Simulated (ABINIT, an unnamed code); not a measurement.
# SiO2 and the functional, program beside program

```
CELL_PARAMETERS angstrom
4.23317 0.00000 0.00000
0.00000 4.23317 0.00000
0.00000 0.00000 2.69349
ATOMIC_POSITIONS crystal
Si 0.00000 0.00000 0.00000
Si 0.50000 0.50000 0.50000
O 0.80684 0.19316 0.50000
O 0.30684 0.30684 0.00000
O 0.19316 0.80684 0.50000
O 0.69316 0.69316 0.00000
```

The cell comes from a database or a generator and needn't be the stable form of this composition.

Kept alike: task band structure; k mesh 6 × 6 × 10; occupations fermi-dirac, width 0.05 eV; no spin polarisation. The mesh is that of the run's cell of 6 atoms. No spin-orbit coupling.

- A: ABINIT; JTH PAW LDA v2.0 (LDA); JTH PAW PBE v2.0 (PBE, PBEsol), cutoff 626 eV
- B: unnamed code, all-electron LAPW, scalar-relativistic

| functional | A: band gap on the mesh (eV) | B: band gap on the mesh (eV) |
| --- | --- | --- |
| LDA | 4.954 | 5.019 |
| PBE | 4.985 | 5.044 |
| PBEsol | 4.951 | 4.996 |

Values on potentials made for another functional: some of A. A gap on the mesh can miss an edge between its points.

**Question.** How large is the effect of the functional, and do the programs agree on it?

**Answer.** From PBEsol to PBE the band gap on the mesh moves by +0.034 in A, +0.048 in B (eV). Row by row the programs differ by 0.045 to 0.065, and the shifts point the same way but differ by 29 % of the larger. Shifts from PBEsol: LDA +0.003, +0.023; PBE +0.034, +0.048; the programs' shifts differ by up to 0.020.

The structure is rutile-type SiO2 (stishovite), with silicon octahedrally coordinated by oxygen. Both programs give it a wide gap that hardly depends on the choice among these functionals. PBE gives the largest gap in each, but its lead over PBEsol, 0.034 or 0.048 eV, is no larger than the typical offset between the programs, which probably reflects their different treatment of the core region and basis.

The insensitivity is plausible because the valence top is mainly nonbonding O 2p and the conduction bottom a delocalised, antibonding s-like state. At fixed geometry, gradient corrections shift both edges by similar amounts. All three functionals also lack the derivative discontinuity of the exchange-correlation potential, so their gaps fall well below the measured quasiparticle gap of stishovite. Their close agreement therefore shows a shared error, not accuracy.

Because one cell serves all three functionals, the comparison leaves out the indirect effect of each functional's own equilibrium volume, which could change the spread or even the order.

Wall time of the runs with 6 atoms in the input: LDA band structure in the unnamed code, 14 s on 4 threads; PBE band structure in the unnamed code, 14 s on 4 threads; PBEsol band structure in the unnamed code, 18 s on 4 threads. They ran on various AMD EPYC, Arm Neoverse and Intel Xeon processors. The hosts were shared with other jobs. The unnamed code was a development build.
